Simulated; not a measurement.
InGaN2 (P3m1) from a database structure at its r2SCAN geometry, run in a PAW code at 3 levels of theory. Calculated for a static, non-magnetic cell.

The LDA input:
```yaml
crystal:
  lattice:
    - [3.3593851973, 0.0, 0.0]
    - [-1.6796925986, 2.909312922, 0.0]
    - [0.0, 0.0, 5.5048224411]
  atoms:
    - { symbol: In, position: [0.0, 0.0, 0.9976331354] }
    - { symbol: Ga, position: [0.6666666667, 0.3333333333, 0.495479214] }
    - { symbol: "N", position: [0.6666666667, 0.3333333333, 0.1462007801] }
    - { symbol: "N", position: [0.0, 0.0, 0.6022858705] }
kpoints:
  mp_grid: { grid: [12, 12, 6] }
  band_path:
    path:
      - [0.0, 0.0, 0.0]
      - [0.5, 0.0, 0.0]
      - [0.3333333333, 0.3333333333, 0.0]
      - [0.0, 0.0, 0.5]
      - [0.5, 0.0, 0.5]
      - [0.3333333333, 0.3333333333, 0.5]
    npoints: 1
hamiltonian:
  xc: lda
scf:
  occupations: { method: fixed }
  n_extra_bands: 5
output:
  forces: true
  stress: true
  eigenvalues: true
```

Main results, then, where recorded, the levels near the gap in eV from the Fermi energy (columns number the bands from 0), one row a point of the path (Γ, M, K, A, L, H):
```
Crystal: 4 atoms, lattice volume = 53.801 Å³
Symmetry: 6 space group operations
Space group: P3m1 (ITA 156)
```
```
Basis set: ecut = 420 eV, 1099 PW (Γ)
k-points: 100 of 864 (time reversal used)
SCF converged after 7 iterations
Free energy (F): -9912.801698 eV
Fermi energy:    9.359317 eV
--- Forces (eV/Å), atoms counted from 1 ---
  atom   1  In      0.00000      0.00000      0.01532
  atom   2  Ga      0.00000      0.00000    -0.01254
  atom   3  N       0.00000      0.00000    -0.04765
  atom   4  N       0.00000      0.00000      0.04488
--- Stress (GPa, compression-positive) ---
       -5.110276       0.000000       0.000000
        0.000000      -5.110276       0.000000
        0.000000       0.000000      -5.047327
  P = ⅓ Tr σ = -5.0893 GPa (-50.893 kbar)
```
```tsv
band_15	band_16	band_17	band_18	band_19	band_20
-0.323	0.000	0.000	0.344	3.224	7.369
-2.697	-2.167	-0.911	3.937	4.800	5.013
-2.924	-2.732	-2.410	4.536	6.144	6.155
-0.968	-0.268	-0.268	2.551	3.152	6.409
-2.200	-1.639	-1.519	3.233	3.733	6.173
-3.546	-1.821	-1.266	5.220	5.371	5.780
```

The LDA gap is direct at Γ: 0.34 eV.

Question: In the first input these blocks are replaced (the band path and keys that only write files left aside):
```yaml
hamiltonian:
  xc: pbe
scf:
  occupations: { method: fermi_dirac, width: 0.02 }
  n_extra_bands: 10
magnetization:
  noncollinear: true
  spin_orbit: true
```
What comes out?

Answer:
```
Basis set: ecut = 420 eV, 1099 PW (Γ)
k-points: 100 of 864 (time reversal used)
SCF converged after 10 iterations
Free energy (F): -10151.216156 eV
Fermi energy:    9.916657 eV
--- Forces (eV/Å), atoms counted from 1 ---
  atom   1  In      0.00000      0.00000    -0.09428
  atom   2  Ga      0.00000      0.00000      0.11255
  atom   3  N       0.00000      0.00000    -0.03995
  atom   4  N       0.00000      0.00000      0.02172
--- Stress (GPa, compression-positive) ---
        4.659192       0.000000       0.000000
        0.000000       4.659192       0.000000
        0.000000       0.000000       4.975708
  P = ⅓ Tr σ = 4.7647 GPa (47.647 kbar)
```
```tsv
band_30	band_31	band_32	band_33	band_34	band_35	band_36	band_37	band_38	band_39	band_40	band_41
-0.503	-0.503	-0.190	-0.190	-0.186	-0.186	0.168	0.168	3.151	3.151	7.312	7.312
-2.853	-2.853	-2.314	-2.314	-1.085	-1.085	3.850	3.850	4.765	4.765	4.931	4.931
-3.110	-3.056	-2.875	-2.862	-2.593	-2.523	4.436	4.515	6.041	6.076	6.115	6.121
-1.135	-1.135	-0.461	-0.461	-0.440	-0.440	2.420	2.420	3.036	3.036	6.382	6.382
-2.343	-2.343	-1.817	-1.817	-1.671	-1.671	3.161	3.161	3.644	3.644	6.139	6.139
-3.754	-3.604	-1.992	-1.976	-1.438	-1.431	5.150	5.183	5.237	5.323	5.658	5.734
```
PBE+SOC gives a direct gap of 0.35 eV at Γ. The mean pressure at these positions is +4.76 GPa, compression counted positive.

Question: Another run on the same cell gave
```
Basis set: ecut = 500 eV, 1365 PW (Γ)
k-points: 100 of 864 (time reversal used)
SCF converged after 7 iterations
Free energy (F): -10172.882619 eV
Fermi energy:    9.490906 eV
--- Forces (eV/Å), atoms counted from 1 ---
  atom   1  In      0.00000      0.00000    -0.00197
  atom   2  Ga      0.00000      0.00000    -0.00006
  atom   3  N       0.00000      0.00000    -0.00033
  atom   4  N       0.00000      0.00000      0.00239
--- Stress (GPa, compression-positive) ---
       -0.005945       0.000000       0.000000
        0.000000      -0.005945       0.000000
        0.000000       0.000000      -0.007538
  P = ⅓ Tr σ = -0.0065 GPa (-0.065 kbar)
```
```tsv
band_15	band_16	band_17	band_18	band_19	band_20
-0.312	0.000	0.000	0.669	3.806	8.125
-2.746	-2.157	-0.923	4.488	5.442	5.534
-2.948	-2.736	-2.430	5.041	6.842	6.882
-0.994	-0.267	-0.267	3.000	3.623	7.188
-2.228	-1.658	-1.530	3.759	4.262	6.898
-3.545	-1.851	-1.280	5.893	5.965	6.328
```
Which level of theory and mesh gave it?

Answer: It is r2SCAN, on 12×12×6; the blocks that differ from the first input, but for the band path:
```yaml
hamiltonian:
  xc: r2scan
```
r2SCAN gives a direct gap of 0.67 eV at Γ. The mean stress is close to zero (-0.01 GPa).

Totals of different functionals, or with and without spin-orbit coupling, can't be compared.

Only the levels marked +SOC include spin-orbit coupling.

Cost: 6 timed runs behind this (inputs of 4 atoms) needed 6.3 to 45 s of wall time each (median 15 s), on 2 threads of Arm Neoverse V2. Among them: LDA single point, 6.3 s; PBE band structure, 8.7 s; PBE relaxation, 13 s; r2SCAN single point, 17 s; r2SCAN relaxation, 45 s. Launch command: `dft run input.yaml --threads 2 --pin off --max-ram 2211MiB --backend cpu --events-out ev --progress --plain --runs-dir out`. This isn't a like-for-like benchmark. The hosts were shared with other jobs. The program was a development build.
